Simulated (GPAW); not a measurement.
# Fe (Im-3m) in GPAW: equation of state with TPSS+D3(BJ)

Aim: the equation of state of Fe with TPSS+D3(BJ).

Program: GPAW 26.7.0. These are calculated values, not measurements. Logs are shortened: lines on timing, memory, paths and dates and some standing lists are left out, and cuts for length are marked. The log counts tension as positive stress, the text compression.

## 1. Starting point

Symmetry: Im-3m, No. 229, cubic system. The conventional cell has a = 2.886 Å, b = 2.886 Å, c = 2.886 Å, α = 90.00°, β = 90.00°, γ = 90.00°. Around Fe (site symmetry m-3m) lie 8 Fe at 2.50 Å.

## 2. Equation of state, TPSS+D3(BJ), collinear spin, ferromagnetic start

run.py reads:

```python
from ase.calculators.mixing import SumCalculator
from ase.eos import EquationOfState
from ase.io import Trajectory, read
from ase.units import GPa
from dftd3.ase import DFTD3
from gpaw import GPAW, PW

atoms = read('Fe.xyz')
atoms.set_initial_magnetic_moments([3.0])

traj = Trajectory('eos.traj', 'w')
volumes, energies = [], []
for x in [0.94, 0.96, 0.98, 1.0, 1.02, 1.04, 1.06]:
    a = atoms.copy()
    a.set_cell(atoms.cell * x**(1 / 3), scale_atoms=True)
    calc = GPAW(mode=PW(600),
                xc='MGGA_X_TPSS+MGGA_C_TPSS',
                kpts={'size': (10, 10, 10), 'gamma': True},
                occupations={'name': 'fermi-dirac', 'width': 0.05},
                nbands=12,
                convergence={'density': 1e-05, 'energy': 1e-05},
                eigensolver='davidson',
                maxiter=150,
                txt=f'eos-{x:.2f}.txt')
    a.calc = SumCalculator([calc, DFTD3(method='tpss', damping='d3bj')])
    energies.append(a.get_potential_energy())
    volumes.append(a.get_volume())
    p = -a.get_stress()[:3].mean() / GPa
    calc.write(f'eos-{x:.2f}.gpw')
    traj.write(a)
    print(f'{x:.2f} {volumes[-1]:10.4f} A^3 {energies[-1]:14.6f} eV {p:9.3f} GPa', flush=True)

v0, e0, B = EquationOfState(volumes, energies, eos='birchmurnaghan').fit()
print(f'V0 = {v0:.4f} A^3, E0 = {e0:.6f} eV, B0 = {B / GPa:.2f} GPa')
```

Fe.xyz reads:

```xyz
1
Lattice="-1.4430000000 1.4430000000 1.4430000000 1.4430000000 -1.4430000000 1.4430000000 1.4430000000 1.4430000000 -1.4430000000" Properties=species:S:1:pos:R:3 pbc="T T T"
Fe     0.0000000000      0.0000000000      0.0000000000
```

Potentials or basis: GPAW PAW data sets (gpaw-data 1.2.1), pw.

Started as:

```sh
> OMP_NUM_THREADS=1 python run.py
```

Standard output:

```text
__  _  _
 | _ |_)|_||  |
 |__||  | ||/\| - 26.7.0

Input parameters:
  mode=PW(ecut=600.0),
  convergence={'density': 1e-05, 'energy': 1e-05},
  eigensolver=Davidson(niter=2),
  kpts=MonkhorstPack(size=(10, 10, 10), gamma=True),
  maxiter=150,
  nbands=12,
  occupations=Occupations(name='fermi-dirac', width=0.05),
  xc=XC(name='MGGA_X_TPSS+MGGA_C_TPSS')

Diagonalizing LCAO Hamiltonian
Converting LCAO to pw mode

       Fe

Atoms  # Å, Bohr magnetons
|   | symbol |        x |        y |        z |    initial magnetic moments |
|---|--------|----------|----------|----------|-----------------------------|
| 0 |     Fe | 0.000000 | 0.000000 | 0.000000 | ( 0.0000,  0.0000,  3.0000) |

Unit cell  # Å
| periodic |         x |         y |         z |  lengths |     angles |
|----------|-----------|-----------|-----------|----------|------------|
|      yes | -1.423498 |  1.423498 |  1.423498 | 2.465570 | 109.471221 |
|      yes |  1.423498 | -1.423498 |  1.423498 | 2.465570 | 109.471221 |
|      yes |  1.423498 |  1.423498 | -1.423498 | 2.465570 | 109.471221 |

Number of symmetries: 48
Symmetry operations  # r_c * U_cc + t_c -> r_c
|    | kind |            matrix            |
|----|------|------------------------------|
|  0 |  σ   |  1, 1, 1,  0, 0,-1,  0,-1, 0 |
|  1 |  C4  |  1, 1, 1,  0, 0,-1, -1, 0, 0 |
|  2 |  C2  |  1, 1, 1,  0,-1, 0,  0, 0,-1 |
|  3 |  S6  |  1, 1, 1,  0,-1, 0, -1, 0, 0 |
|  4 |  S6  |  1, 1, 1, -1, 0, 0,  0, 0,-1 |
|  5 |  C4  |  1, 1, 1, -1, 0, 0,  0,-1, 0 |
|  6 |  E   |  1, 0, 0,  0, 1, 0,  0, 0, 1 |
|  7 |  σ   |  1, 0, 0,  0, 1, 0, -1,-1,-1 |
|  8 |  σ   |  1, 0, 0,  0, 0, 1,  0, 1, 0 |
|  9 |  C3  |  1, 0, 0,  0, 0, 1, -1,-1,-1 |
| 10 |  C3  |  1, 0, 0, -1,-1,-1,  0, 1, 0 |
| 11 |  σ   |  1, 0, 0, -1,-1,-1,  0, 0, 1 |
| 12 |  σ   |  0, 1, 0,  1, 0, 0,  0, 0, 1 |
| 13 |  C2  |  0, 1, 0,  1, 0, 0, -1,-1,-1 |
| 14 |  C3  |  0, 1, 0,  0, 0, 1,  1, 0, 0 |
| 15 |  S4  |  0, 1, 0,  0, 0, 1, -1,-1,-1 |
| 16 |  S4  |  0, 1, 0, -1,-1,-1,  1, 0, 0 |
| 17 |  C3  |  0, 1, 0, -1,-1,-1,  0, 0, 1 |
| 18 |  C3  |  0, 0, 1,  1, 0, 0,  0, 1, 0 |
| 19 |  S4  |  0, 0, 1,  1, 0, 0, -1,-1,-1 |
| 20 |  σ   |  0, 0, 1,  0, 1, 0,  1, 0, 0 |
| 21 |  C3  |  0, 0, 1,  0, 1, 0, -1,-1,-1 |
| 22 |  C2  |  0, 0, 1, -1,-1,-1,  1, 0, 0 |
| 23 |  S4  |  0, 0, 1, -1,-1,-1,  0, 1, 0 |
| 24 |  C4  |  0, 0,-1,  1, 1, 1,  0,-1, 0 |
| 25 |  σ   |  0, 0,-1,  1, 1, 1, -1, 0, 0 |
| 26 |  S6  |  0, 0,-1,  0,-1, 0,  1, 1, 1 |
| 27 |  C2  |  0, 0,-1,  0,-1, 0, -1, 0, 0 |
| 28 |  C4  |  0, 0,-1, -1, 0, 0,  1, 1, 1 |
| 29 |  S6  |  0, 0,-1, -1, 0, 0,  0,-1, 0 |
| 30 |  S6  |  0,-1, 0,  1, 1, 1,  0, 0,-1 |
| 31 |  C4  |  0,-1, 0,  1, 1, 1, -1, 0, 0 |
| 32 |  C4  |  0,-1, 0,  0, 0,-1,  1, 1, 1 |
| 33 |  S6  |  0,-1, 0,  0, 0,-1, -1, 0, 0 |
| 34 |  σ   |  0,-1, 0, -1, 0, 0,  1, 1, 1 |
| 35 |  C2  |  0,-1, 0, -1, 0, 0,  0, 0,-1 |
| 36 |  C2  | -1, 0, 0,  1, 1, 1,  0, 0,-1 |
| 37 |  S6  | -1, 0, 0,  1, 1, 1,  0,-1, 0 |
| 38 |  S6  | -1, 0, 0,  0, 0,-1,  1, 1, 1 |
| 39 |  C2  | -1, 0, 0,  0, 0,-1,  0,-1, 0 |
| 40 |  C2  | -1, 0, 0,  0,-1, 0,  1, 1, 1 |
| 41 |  i   | -1, 0, 0,  0,-1, 0,  0, 0,-1 |
| 42 |  S4  | -1,-1,-1,  1, 0, 0,  0, 1, 0 |
| 43 |  C3  | -1,-1,-1,  1, 0, 0,  0, 0, 1 |
| 44 |  C3  | -1,-1,-1,  0, 1, 0,  1, 0, 0 |
| 45 |  σ   | -1,-1,-1,  0, 1, 0,  0, 0, 1 |
| 46 |  S4  | -1,-1,-1,  0, 0, 1,  1, 0, 0 |
| 47 |  C2  | -1,-1,-1,  0, 0, 1,  0, 1, 0 |

BZ-sampling:
  Number of BZ points: 1000
  Number of IBZ points: 47

  Monkhorst-Pack size: [10, 10, 10]
  Monkhorst-Pack shift: [0.05, 0.05, 0.05]

K-points  # in reciprocal-cell coordinates
|     |                                coordinates |     weight |
|-----|--------------------------------------------|------------|
|   0 | (  0.00000000,   0.00000000,   0.00000000) | 0.00100000 |
|   1 | (  0.10000000,   0.00000000,   0.00000000) | 0.01200000 |
|   2 | (  0.10000000,   0.10000000,  -0.10000000) | 0.00600000 |
|   3 | (  0.20000000,   0.00000000,  -0.10000000) | 0.02400000 |
|   4 | (  0.20000000,   0.00000000,   0.00000000) | 0.01200000 |
|   5 | (  0.20000000,   0.10000000,  -0.10000000) | 0.02400000 |
|   6 | (  0.20000000,   0.20000000,  -0.20000000) | 0.00600000 |
|   7 | (  0.30000000,  -0.10000000,  -0.10000000) | 0.00800000 |
|   8 | (  0.30000000,   0.00000000,  -0.10000000) | 0.04800000 |
|   9 | (  0.30000000,   0.00000000,   0.00000000) | 0.01200000 |
| ... |                                            |            |
|  46 | (  0.50000000,   0.50000000,   0.50000000) | 0.00100000 |

Plane wave coefficients: 397
Cutoff: 600.0 eV

Spin-components: 2 (collinear spins)
Bands:           12
Projectors:      6
Spin-degeneracy: 1
Datatype:        complex128

Parallelization:
  kpt:    1
  domain: 1
  band:   1

Density:
  Valence electrons: 8.0
  Components: 2
  Grid points: [14 14 14]
  Charge: 0.0  # |e|

Potential:
  Grid points: [14 14 14]

species:
  Fe:
    name:    Iron
    Z:       26.0
    valence: 8
    core:    18
    charge:  0.0  # [|e|]
    compensation charges:
      type: gauss
      rc: 0.33  # [Å]
      lmax: 2
    cutoffs:
      filter: 2.06  # [Å]
      core: 2.67  # [Å]
    projectors
    | kind |    occ | energy [eV] | rcut [Å] |
    |------|--------|-------------|----------|
    |   4s |  2.000 |      -5.291 |    1.164 |
    |   4p |  0.000 |      -1.326 |    1.058 |
    |   3d |  6.000 |      -7.505 |    1.058 |
    |    s |        |      21.920 |    1.164 |
    |    p |        |      25.885 |    1.058 |
    |    d |        |      19.706 |    1.058 |

    Using partial waves for Fe as LCAO basis

Reference energy: -34619.454600  # eV

eigensolver:
  Davidson
  Converge bands: occupied
  niter=2

density mixing:
  MSR1-Mixer
  Pratt-step length: 0.05
  Maximum mixing coefficient: 0.75
  Old densities: 10
  SVD Regularization: 0.005
  Good broyden scale: 1.0
  Trust region scale: 1.0
  Backstep threshold: 4.0
  History deletion threshold: 6.0
  Fourier metric: weight=20.0, sigma=0.015

occupation numbers:
  Fermi-Dirac:
    width: 0.0500  # eV

poisson solver:
  ecut: 4800.0  # eV

xc functional:
  name: MGGA_X_TPSS+MGGA_C_TPSS with 2 nearest neighbor stencil

convergence criteria:
- Maximum integral of absolute [dens]ity change: 1e-05 electrons / valence electron
- Maximum [total energy] change in last 3 cyles: 1e-05 eV / valence electron
- Maximum integral of absolute [eigenst]ate change: 4e-08 eV^2 / valence electron
maximum number of iterations: 150

SCF iterations
|iter     | |      energy | eigst |  dens |  magmom |
|---------|-|-------------|-------|-------|---------|
|iter:   1| |   -9.747640 | +0.26 |       |  +3.0053|
|iter:   2| |  -16.343131 | -0.47 | -0.86 |  +2.9615|
|iter:   3| |  -16.355285 | -2.05 | -0.91 |  +2.9380|
|iter:   4| |  -16.429798 | -2.01 | -0.94 |  +2.5966|
|iter:   5| |  -16.514085 | -2.68 | -1.24 |  +2.4965|
|iter:   6| |  -16.527915 | -3.38 | -1.18 |  +2.4878|
|iter:   7| |  -16.432202 | -2.75 | -1.16 |  +2.5322|
|iter:   8| |  -16.459304 | -3.15 | -1.38 |  +2.4065|
|iter:   9| |  -16.460194 | -3.00 | -1.46 |  +2.2754|
|iter:  10| |  -16.467906 | -3.58 | -1.81 |  +2.2721|
|iter:  11| |  -16.466343 | -3.60 | -1.63 |  +2.1514|
|iter:  12| |  -16.467165 | -3.70 | -2.19 |  +2.1801|
|iter:  13| |  -16.467318 | -4.82 | -2.20 |  +2.1374|
|iter:  14| |  -16.467353 | -5.55 | -2.78 |  +2.1515|
|iter:  15| |  -16.467371c| -6.49 | -2.96 |  +2.1437|
|iter:  16| |  -16.467371c| -7.67c| -3.95 |  +2.1441|
|iter:  17| |  -16.467371c| -8.29c| -4.47 |  +2.1441|
|iter:  18| |  -16.467371c| -9.02c| -5.06c|  +2.1442|

Converged in 18 steps
Energy contributions relative to reference atoms: (reference = -34619.454600)

Energy contributions:
  Kinetic:           3.429291
  Coulomb:          -2.794144
  Zero:              0.143916
  External:          0.000000
  Xc:              -17.242890
  Entropy:          -0.007089
  Spinorbit:         0.000000
  ----------------------------
  Free energy:     -16.470916
  Extrapolated:    -16.467371

dipole moment: (-3.501567, -3.501567, -3.501567)  # |e|*Ang

Total magnetic moment: (0.000000, 0.000000, 2.144158)

Local magnetic moments
|        x |        y |        z |
|----------|----------|----------|
| 0.000000 | 0.000000 | 2.194186 |  # Fe   0

Fermi level: 9.866
Eigenvalues  # (at kpt = [0.000, 0.000, 0.000])
| band index |      eig [eV] | occ [0-1] |      eig [eV] | occ [0-1] |
|------------|---------------|-----------|---------------|-----------|
|          0 |         1.359 |     1.000 |         1.557 |     1.000 |
|          1 |         7.584 |     1.000 |         9.466 |     1.000 |
|          2 |         7.584 |     1.000 |         9.466 |     1.000 |
|          3 |         7.584 |     1.000 |         9.466 |     1.000 |
|          4 |         8.665 |     1.000 |        11.680 |     0.000 |
|          5 |         8.665 |     1.000 |        11.680 |     0.000 |
|          6 |        34.306 |     0.000 |        34.066 |     0.000 |
|          7 |        34.306 |     0.000 |        34.066 |     0.000 |
|          8 |        34.306 |     0.000 |        34.066 |     0.000 |
|          9 |        35.494 |     0.000 |        38.159 |     0.000 |
|         10 |        35.494 |     0.000 |        39.567 |     0.000 |
|         11 |        35.494 |     0.000 |        39.588 |     0.000 |

No gap
No difference between direct/indirect transitions

Stress tensor  # eV/Ang^3
|         x |         y |         z |
|-----------|-----------|-----------|
|  0.053217 |  0.000000 | -0.000000 |
|  0.000000 |  0.053217 | -0.000000 |
| -0.000000 | -0.000000 |  0.053217 |

# Writing to eos-0.96.gpw (mode='')
```

Run time: 5.5 min. Hardware: 1 thread of Arm Neoverse V1, shared host; peak memory 0.55 GiB.

What came out:

| Item | Value |
| --- | --- |
| Equilibrium volume | 10.94 Å³/atom (rough: see the caveat) |
| Bulk modulus | 388 GPa (rough) |

Energy against volume, from the lowest point:
```
volume (Å³/atom)  energy (meV/atom)
          11.298               0.00
          11.538              20.42
          11.778              46.86
          12.019              78.15
          12.259             113.26
          12.499             150.41
          12.740             187.76
```

Caveat: the fit is doubtful: noisy points or a state that changes with volume; the minimum lies near or beyond the end of the volumes run; the PAW data sets were made with another functional, which shifts forces and pressure a little.
